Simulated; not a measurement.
## GaP: moving P off its site

GaP, F-43m, a = 5.505 Å. The program: PBE, PAW, 420 eV, Γ-centred 6×6×6 mesh on 8 atoms, Gaussian smearing 0.05 eV; no spin polarisation.

```yaml
crystal:
  lattice:
    - [5.50507, 0.00000, 0.00000]
    - [0.00000, -5.50507, 0.00000]
    - [0.00000, 0.00000, -5.50507]
  atoms:
    - { symbol: Ga, position: [0.00000, 0.00000, 0.00000] }
    - { symbol: Ga, position: [0.50000, 0.50000, 0.00000] }
    - { symbol: Ga, position: [0.50000, 0.00000, 0.50000] }
    - { symbol: Ga, position: [0.00000, 0.50000, 0.50000] }
    - { symbol: P, position: [0.75000, 0.75000, 0.75000] }
    - { symbol: P, position: [0.25000, 0.25000, 0.75000] }
    - { symbol: P, position: [0.25000, 0.75000, 0.25000] }
    - { symbol: P, position: [0.75000, 0.25000, 0.25000] }
```

Atom 5 (P) moves by x along the unit vector (0.577, -0.577, -0.577), with its periodic images; all else is held. y is the free energy of the cell over the start, F the force along the path summed over the moved atoms.

```tsv
x (Å)	y (meV)	F (eV/Å)
-0.200	188.5	1.71
-0.150	111.0	1.38
-0.100	?	?
0.000	0.0	0.00
0.050	14.8	-0.60
0.150	145.9	-2.08
0.200	272.0	-2.98
```

**Question.** Fit y = c2 x² + c3 x³ + c4 x⁴ to the energies of the other rows, give the force constant, and predict energy and force of the missing row.

**Answer.** Least squares on the rows shown. y = 5648.1 x² + 5211.4 x³ + 2702.4 x⁴. The force constant is 2 c2 = 11.3 eV/Å² (for all images moving together, not for a lone atom). The force −dy/dx at the missing row is 0.98 eV/Å (computed 0.99). At x = -0.100 the fit asked for gives 51.5 meV. The run gave 51.6 meV, so the fit is 0.1 meV too low, within twice the rms miss on the fitted rows (0.10 meV).

Cost: 7 runs of about 3.6 core-minutes in all, on Intel Xeon Platinum 8259CL (Skylake/Cascade Lake) (shared hosts).

The energy rises on both sides of the lattice site, and the force is restoring throughout, so P sits in a single well along this path. The well is clearly lopsided: a displacement of 0.200 Å costs 272.0 meV in the positive direction but only 188.5 meV in the negative. Positive x pushes P straight at one Ga neighbour, compressing that bond head-on, where the short-range repulsion climbs steeply. Negative x stretches that bond and moves P towards the open face formed by the other three Ga neighbours, whose bonds shorten less because they lie oblique to the motion.

The tetrahedral site has no inversion centre, so a cubic term is allowed by symmetry. The same symmetry makes the harmonic force constant equal in all directions, whereas the cubic term depends on direction and vanishes along the cube axes. The asymmetry found here therefore belongs to the bond direction. The curvature does not give a phonon frequency directly, since moving one P sublattice of the cubic cell against a fixed remainder mixes zone-centre and zone-boundary motions.
